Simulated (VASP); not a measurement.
Be5Pt:

```
Be Pt
1.0
     0.00000    2.98130    2.98130
     2.98130    0.00000    2.98130
     2.98130    2.98130    0.00000
Be Pt
5 1
Cartesian
  1.4990 1.4732 1.5631
  2.2487 2.2229 3.7947
  2.2487 3.7047 2.3128
  3.6807 2.3279 1.8781
  3.7305 3.7047 3.7947
  2.9896 2.9638 0.0725
```

The cell comes from a database or a generator and needn't be the stable form of this composition.

The cell isn't the ideal one: atom 4 moved 0.45 Å.

| Quantity | Value |
| --- | --- |
| Program | VASP 6.6.1 |
| Task | relaxation of cell and atoms |
| Functional | PBE |
| Potentials or basis | VASP PAW PBE potentials, release 64 (Be, Pt) |
| Cutoff | 600 eV |
| k mesh | 8 × 8 × 8 |
| Occupations | methfessel-paxton, width 0.2 eV |
| Spin | no spin polarisation |

At the start: pressure 8.4 GPa; volume 8.83 Å³/atom.

Problem. How do energy, volume and symmetry change on relaxing?

Solution. Over 13 steps the energy falls by 170.9 meV/atom and the volume is 8.90 Å³/atom (+0.8 %); space group F-43m (No. 216, to 0.05 Å).

Step by step:
```tsv
step	energy change (eV)	largest force (eV/Å)	pressure (GPa)	volume (Å³)
1	0.0000	5.2324	8.38	53.00
2	-0.8004	0.5924	-7.85	56.61
3	-0.8200	0.9131	-6.35	55.99
4	-0.9546	0.4738	0.28	53.48
5	-0.9596	0.4566	2.01	52.92
6	-0.9957	0.2426	0.69	53.24
7	-1.0048	0.2947	-0.21	53.51
8	-1.0175	0.1946	-0.29	53.49
9	-1.0215	0.1887	-0.30	53.48
10	-1.0252	0.0373	0.27	53.29
11	-1.0253	0.0396	0.34	53.27
12	-1.0256	0.0186	-0.23	53.45
13	-1.0256	0.0084	-0.03	53.40
```

Final structure:
```
CELL_PARAMETERS angstrom
-0.00007 2.98874 2.98796
2.98929 -0.00071 2.98848
2.98863 2.98871 -0.00004
ATOMIC_POSITIONS crystal
Be 0.25052 0.24991 0.25001
Be 0.62439 0.62469 0.12639
Be 0.62445 0.12634 0.62451
Be 0.12635 0.62431 0.62458
Be 0.62434 0.62464 0.62457
Pt 0.99995 0.00012 0.99994
```

Cost: the PBE cell relaxation behind this (6 atoms in its input) took 15 min on one MPI rank of Intel Xeon 6975P-C (Granite Rapids). Command: `mpirun -np 1 vasp_std > vasp.out`. The host was shared with other jobs.
